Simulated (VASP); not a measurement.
# LaAs: single point with PBEsol

The system is LaAs.

```xyz
2
Lattice="0.0000 3.0755 3.0755 3.0755 0.0000 3.0755 3.0755 3.0755 0.0000" Properties=species:S:1:pos:R:3 pbc="T T T"
La    3.0755    3.0755    3.0755
As    0.0000    0.0000    0.0000
```

```yaml
Program: VASP 6.6.1
Task: single point
Functional: PBEsol
Potentials_or_basis: VASP PAW PBE potentials, release 64 (La, As)
Cutoff: 520 eV
k_mesh: 7 × 7 × 7
Occupations: gaussian, width 0.15 eV
Spin: non-collinear spin, zero start, spin-orbit coupling
Starting_moments: "[[0.0, 0.0, 0.0], [0.0, 0.0, 0.0]] μB"
```

The pressure is -1.4 GPa and the net moment is 0.00 μB per cell. The valence electrons inside the program's atomic spheres are La 8.49; As 2.83.

Moments on the atoms (μB; x, y, z):
```
La  0.00 0.00 0.00
As  0.00 0.00 0.00
```

Wall time 2.1 min on 1 thread of AMD EPYC 7R13 Processor (Zen 3), with other jobs on the host, peak memory 0.3 GiB.

Caveat: the PAW data sets were made with another functional, which shifts forces and pressure a little.
